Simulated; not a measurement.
# Ta2Se (P4/nmm): from the first guess to the electronic structure, part 2 of 2

What volume does Ta2Se (P4/nmm) take, and is it a metal or an insulator at this level? The pressure is brought towards zero step by step, and the electronic structure follows.

DFT PBE, scalar-relativistic, plane waves, PAW. Earlier steps stand in the parts before. The runs add the D3(BJ) dispersion term to the functional named.

## Step 4: A single point with the electronic structure

input.yaml

```yaml
crystal:
  lattice:
    - [3.3624442617, 0.0, 0.0]
    - [0.0, 3.3624442617, 0.0]
    - [0.0, 0.0, 9.6400190721]
  atoms:
    - { symbol: Ta, position: [0.5, 0.0, 0.7513125112] }
    - { symbol: Ta, position: [0.0, 0.5, 0.2486874888] }
    - { symbol: Ta, position: [0.5, 0.0, 0.07845729] }
    - { symbol: Ta, position: [0.0, 0.5, 0.92154271] }
    - { symbol: Se, position: [0.5, 0.0, 0.3727792289] }
    - { symbol: Se, position: [0.0, 0.5, 0.6272207711] }
basis:
  ecutwfc: 420
  ecutrho_ratio: 4
kpoints:
  mp_grid: { grid: [12, 12, 4] }
  band_path:
    path:
      - [[0.0, 0.0, 0.0], [0.0, 0.5, 0.0], [0.5, 0.5, 0.0], [0.0, 0.0, 0.0], [0.0, 0.0, 0.5], [0.0, 0.5, 0.5], [0.5, 0.5, 0.5], [0.0, 0.0, 0.5]]
      - [[0.0, 0.5, 0.0], [0.0, 0.5, 0.5]]
      - [[0.5, 0.5, 0.0], [0.5, 0.5, 0.5]]
    npoints: 14
hamiltonian:
  xc: pbe
  dispersion: d3bj
scf:
  occupations: { method: gaussian, width: 0.05 }
  n_extra_bands: 26
output:
  forces: true
  stress: true
  eigenvalues: true
  populations: true
  dos: { projected: true, de: 0.02, nscf_kmesh: { grid: [18, 18, 6] } }
  bader: true
```

On the command line:

```console
$ dft run input.yaml --threads 2 --pin off --max-ram 5120MiB --backend cpu --events-out ev --progress --plain --runs-dir out
```

Log:

```text
Warning: RAYON_NUM_THREADS=2 ignored (pool sized by the plan → 2); use --threads N
scf.n_extra_bands = 26 over 42 filled bands (N_el = 84.0): the run solves 68 bands
Engine: dft, x86_64-unknown-linux-gnu
Pseudopotentials: kind: paw
Pseudopotential: Ta, paw, valence charge 13, recommended cutoff 420 eV (normal), Ta.paw
Pseudopotential: Se, paw, valence charge 16, recommended cutoff 420 eV (normal), Se.paw
Functional definition: PBE
  parameter kappa = 0.804
  parameter beta = 0.06672455060314922
  exchange = pbe_x(kappa = kappa, mu = beta*pi^2/3)
  correlation = pbe_c(beta = beta)
Crystal: 6 atoms, lattice volume = 108.990 Å³
Basis set: ecut = 420 eV, 2121 PW (Γ), exchange–correlation on 48×48×144 points (8 copies of the dense FFT grid, shifted against one another)
Bands: 68, of which v1, the nominal top of the filled ones, is band 42 counted from 1 (41 counted from 0)
Symmetry: 16 space group operations
Space group: P4/nmm (ITA 129), of the structure as read, at distance tolerance 4.8e-5 Å
k-points: 84 of 576
Non-local potential: Ta, projectors of the file, l = 0: 3, l = 1: 2, l = 2: 2, l = 3: 1
Non-local potential: Se, projectors of the file, l = 0: 2, l = 1: 2, l = 2: 3, l = 3: 1
PAW form: soft (Blöchl's): semilocal exchange-correlation on the pseudo side does not see the compensation charge
PAW one-centre angular grid: Ta, 590 points (default); XC on 64 Gauss nodes
PAW one-centre angular grid: Se, 590 points (default); XC on 64 Gauss nodes
Initial density: superposition of atomic densities (neutral atoms: chi_scale 0, normalization atom), corrected by the library's trained network
Initial wavefunctions: pseudopotential atomic-orbital guess
Functional: x = pbe(κ = 0.804, μ = 0.2195149727645171), c = pbe(β = 0.06672455060314922)
SCF iter   1: F=—  HF=-50673.294613 eV  |F-HF|=—  |Δ(HF+E_count)|=         —  Δρ=5.34e-3  dr2=3.91e-2  ethr=1.77e-3  ⟨swp⟩=5.5  Hψ=23613  notcnv=0  defer=428
preconditioner: auto → Kerker (q_TF=auto, 2.612 Å⁻¹)  [metal: Δε(μ)=0.004 eV  Ē_g=11.024 eV  σ=0.050 eV  W_gap=0.05  n_scr=28 (ndim 8)  ℏωp=20.1 eV  f_vac=0.000  D(μ)=3.15/eV (n_scr^D=26)]
SCF iter   2: F=—  HF=-50673.292062 eV  |F-HF|=—  |Δ(HF+E_count)|=   2.55e-3  Δρ=3.19e-3  dr2=1.94e-2  ethr=4.66e-5  ⟨swp⟩=1.1  Hψ=6641  notcnv=0  defer=961
SCF iter   3: F=—  HF=-50673.290133 eV  |F-HF|=—  |Δ(HF+E_count)|=   1.93e-3  Δρ=4.54e-4  dr2=1.70e-3  ethr=2.31e-5  ⟨swp⟩=2.1  Hψ=5299  notcnv=0  defer=961
SCF iter   4: F=—  HF=-50673.289959 eV  |F-HF|=—  |Δ(HF+E_count)|=   1.73e-4  Δρ=1.54e-4  dr2=1.02e-4  ethr=2.02e-6  ⟨swp⟩=2.0  Hψ=4718  notcnv=0  defer=961
SCF iter   5: F=—  HF=-50673.289947 eV  |F-HF|=—  |Δ(HF+E_count)|=   1.28e-5  Δρ=5.75e-5  dr2=2.33e-5  ethr=1.22e-7  ⟨swp⟩=2.0  Hψ=7036  notcnv=0  defer=961
SCF iter   6: F=—  HF=-50673.289967 eV  |F-HF|=—  |Δ(HF+E_count)|=   2.04e-5  Δρ=2.89e-5  dr2=1.67e-6  ethr=2.77e-8  ⟨swp⟩=2.0  Hψ=7123  notcnv=0  defer=961
SCF iter   7: F=—  HF=-50673.289967 eV  |F-HF|=—  |Δ(HF+E_count)|=   4.79e-7  Δρ=1.06e-5  dr2=2.11e-7  ethr=1.99e-9  ⟨swp⟩=2.0  Hψ=7073  notcnv=0  defer=961
SCF iter   8: F=-50673.289967 eV  HF=-50673.289967 eV  |F-HF|=9.39e-10  |Δ(HF+E_count)|=   2.24e-8  Δρ=3.00e-6  dr2=1.36e-8  ethr=1.19e-10  ⟨swp⟩=10.6  Hψ=28665  notcnv=0
SCF 1 converged in 8 iterations: F = -50673.289967 eV  dr2 = 1.36e-8
NSCF: frozen V_eff on 129 k-points
NSCF: frozen V_eff on 220 k-points
SCF converged after 8 iterations
Free energy (F): -50673.289967 eV
Harris-Foulkes:  -50673.289967 eV  (|F-HF|=9.39e-10)
Internal energy: -50673.286083 eV  (E = F + TS)
E sigma→0 (E₀):  -50673.288025 eV
Entropy (-TS):   -0.003884 eV (-0.647 meV/atom)
Fermi energy:    17.559228 eV
--- Per-component energies (eV) ---
  E_band       = -1033.455296
  E_kinetic    = 1708.769228
  E_local      = -6449.064998  (includes V_loc(G=0)·N_el)
  E_nonlocal   = -1131.196696
  E_hartree    = 2936.029396
  E_xc         = -1086.194177
  E_vxc        = -1017.973509  (∫ρ·V_xc dr)
  E_paw        = -37410.409720  (= ΣΔE_a)
  E_vpaw       = -16.043598  (= ΣTr[D̂ρ^β])
  E_aug_tail   = -0.000595  (compensation charges beyond the density's cutoff)
  E_ewald      = -9237.650144
  E_disp       = -3.568377  (pairwise vdW)
  E_smearing   = -0.003884  (= −TS)
  E_closure    = 0.000000  (closes the sum)
  Σ components = -50673.289967   (vs F -50673.289967, Δ=0.00e0)
--- Forces (eV/Å), atoms counted from 1 ---
  atom   1  Ta    -0.00000000     0.00000000     0.00103023
  atom   2  Ta    -0.00000000     0.00000000    -0.00103023
  atom   3  Ta     0.00000000     0.00000000     0.00048589
  atom   4  Ta     0.00000000     0.00000000    -0.00048589
  atom   5  Se     0.00000000     0.00000000    -0.00038131
  atom   6  Se     0.00000000     0.00000000     0.00038131
  max |Σ_I F_I| component: 2.17e-19 eV/Å
--- Stress (GPa, compression-positive) ---
       -0.009247       0.000000       0.000000
        0.000000      -0.009247       0.000000
        0.000000       0.000000      -0.025354
  P = ⅓ Tr σ = -0.0146 GPa (-0.146 kbar)
--- Band table (eV; the first three rows and the last of 84) ---
  k-point 0: bands = ["-50.8112", "-50.8104", "-49.9364", "-49.8170", "-31.4572", "-31.4567", "-31.4506", "-31.4506", "-31.4491", "-31.4491", "-31.4337", "-31.4330", "-31.4291", "-31.4286", "-17.3914", "-17.3914", "-17.3714", "-17.3714", "-17.3264", "-17.2785", "-16.7168", "-16.5349", "-16.5349", "-16.2972", "-16.0483", "-16.0483", "1.5953", "2.4591", "9.4958", "11.7186", "12.1604", "13.3022", "13.5183", "14.2118", "14.2118", "14.2669", "14.9641", "14.9641", "16.2491", "17.4078", "17.7210", "17.7210", "17.9299", "17.9299", "18.2422", "18.5182", "19.3326", "19.6577", "19.9681", "20.0284", "20.0284", "20.1646", "21.2889", "21.4178", "22.7111", "22.8799", "23.0249", "23.0249", "24.0376", "26.2586", "26.2756", "26.2756", "26.9381", "28.6717", "29.9886", "29.9886", "30.1864", "30.1864"]
  k-point 1: bands = ["-50.8112", "-50.8104", "-49.9364", "-49.8170", "-31.4572", "-31.4567", "-31.4506", "-31.4506", "-31.4491", "-31.4491", "-31.4337", "-31.4330", "-31.4291", "-31.4286", "-17.3913", "-17.3913", "-17.3715", "-17.3715", "-17.3270", "-17.2778", "-16.7167", "-16.5349", "-16.5349", "-16.2973", "-16.0483", "-16.0483", "1.6062", "2.4434", "9.6735", "10.9921", "12.8459", "13.3088", "13.5224", "14.2165", "14.2165", "14.2479", "14.9569", "14.9569", "16.2804", "17.4093", "17.7195", "17.7195", "17.9209", "17.9209", "18.2384", "18.3450", "18.9254", "19.6026", "19.9728", "20.0910", "20.0910", "20.3820", "21.2138", "21.5819", "22.8760", "22.8796", "22.8796", "23.0639", "24.1930", "25.9177", "26.6348", "26.6348", "26.7447", "28.7533", "28.7533", "28.9943", "30.9811", "31.4493"]
  k-point 2: bands = ["-50.8112", "-50.8104", "-49.9364", "-49.8170", "-31.4572", "-31.4567", "-31.4506", "-31.4506", "-31.4491", "-31.4491", "-31.4337", "-31.4330", "-31.4291", "-31.4286", "-17.3913", "-17.3913", "-17.3715", "-17.3715", "-17.3276", "-17.2772", "-16.7167", "-16.5349", "-16.5349", "-16.2974", "-16.0483", "-16.0483", "1.6174", "2.4273", "10.0630", "10.3517", "13.2886", "13.3155", "13.4833", "14.2213", "14.2213", "14.2290", "14.9497", "14.9497", "16.3118", "17.4108", "17.7183", "17.7183", "17.9118", "17.9118", "18.2164", "18.2345", "18.5419", "19.5483", "19.9774", "20.1572", "20.1572", "20.7005", "20.9531", "21.7991", "22.7398", "22.7398", "22.8720", "23.3956", "24.3680", "25.5768", "26.5344", "27.3403", "27.3403", "27.7633", "27.7633", "29.5819", "30.9791", "32.3399"]
  k-point 83: bands = ["-50.7964", "-50.7964", "-49.8670", "-49.8670", "-31.4551", "-31.4551", "-31.4517", "-31.4517", "-31.4497", "-31.4497", "-31.4350", "-31.4350", "-31.4238", "-31.4238", "-17.6034", "-17.6034", "-17.5574", "-17.5574", "-17.2288", "-17.2288", "-16.7410", "-16.7410", "-16.5103", "-16.5103", "-16.0798", "-16.0798", "3.4706", "3.4706", "10.8579", "10.8579", "11.8817", "11.8817", "12.1522", "12.1522", "14.4115", "14.4115", "15.4919", "15.4919", "15.6179", "15.6179", "17.1906", "17.1906", "18.2566", "18.2566", "20.4171", "20.4171", "20.8430", "20.8430", "20.9409", "20.9409", "21.3159", "21.3159", "21.8661", "21.8661", "22.0513", "22.0513", "24.6441", "24.6441", "25.1973", "25.1973", "25.9932", "25.9932", "28.4493", "28.4493", "28.4598", "28.4598", "29.8565", "29.8565"]
--- Löwdin populations: 6 sites ---
  site symbol       q [e]
     0     Ta     12.7656
     1     Ta     12.7656
     2     Ta     12.8473
     3     Ta     12.8473
     4     Se     16.1395
     5     Se     16.1395
  spilling = 0.005895 (of n_electrons = 84.000000)
--- Bader charges: 6 sites ---
  site symbol  charge [e]  shift [e]
     0     Ta      0.6488     0.0024
     1     Ta      0.6489     0.0024
     2     Ta      0.2559     0.0001
     3     Ta      0.2559     0.0001
     4     Se     -0.9048     0.0025
     5     Se     -0.9048     0.0025
  estimated error of the sums over rays = 8.9e-4 e
```

It took 4.5 min on 2 threads of AMD EPYC (Zen 3), shared host; peak memory 1.1 GiB.

In short: volume 18.165 Å³/atom, pressure -0.01 GPa, no gap.

From the band file, the three levels under and over the Fermi level at the path's corners (eV, zero at the Fermi level):

```csv
point,filled,empty
Γ,-2.60 -1.31 -0.15,0.16 0.16 0.37
X,-1.42 -1.23 -1.23,0.54 0.54 1.17
M,-1.95 -0.41 -0.41,1.32 1.32 2.79
Z,-2.61 -1.25 -0.15,0.16 0.16 0.35
R,-1.49 -1.00 -1.00,0.76 0.76 1.50
A,-1.94 -0.37 -0.37,0.70 0.70 2.86
```

Bands that cross the Fermi level on the path (counted from 0), with the number of crossings: 40: 4, 41: 4, 42: 4.

The density of states, summed over windows 1 eV wide (Fermi level at zero):

```csv
from,to,total,Ta 5d,Se 4p,Ta 6s
-7,-6,2.59,0.50,1.55,0.41
-6,-5,3.30,1.02,1.65,0.47
-5,-4,3.52,1.32,1.67,0.35
-4,-3,4.60,2.53,1.59,0.33
-3,-2,4.06,3.03,0.59,0.27
-2,-1,5.61,4.77,0.37,0.22
-1,0,2.60,2.16,0.20,0.08
0,1,4.59,3.68,0.40,0.17
1,2,3.29,2.53,0.46,0.12
2,3,6.26,4.99,0.62,0.26
3,4,6.31,4.89,0.57,0.44
4,5,4.05,2.79,0.34,0.47
5,6,4.11,2.19,0.28,0.57
```

## Step 5: Summary of results

What follows sums up all 2 parts. Changes of volume or cell count from the first structure of part 1.

| quantity | value |
| --- | --- |
| space group | P4/nmm (No. 129) |
| conventional cell | a = 3.362 Å, b = 3.362 Å, c = 9.640 Å, α = 90.00°, β = 90.00°, γ = 90.00° |
| volume | 18.165 Å³/atom |
| pressure | -0.01 GPa |
| gap | none (metal) |
| states at the Fermi level | about 4 per eV per cell |
| Bader charges | Ta +0.65, +0.26; Se -0.90 e |

In words: Over the one relaxation shown the cell moved from 18.67 to 18.17 Å³/atom, a change of -2.7 %, where the pressure is zero within 0.01 GPa. Bands cross the Fermi level, so it is a metal at this level; the largest share of the states at the Fermi level is Ta 5d (87 % of the projected weight). Ta gives up the most charge, +0.65 e by Bader's partition. Spin–orbit coupling is left out, though the cell holds Ta; in elements this heavy it can shift levels and gaps by tenths of an eV.
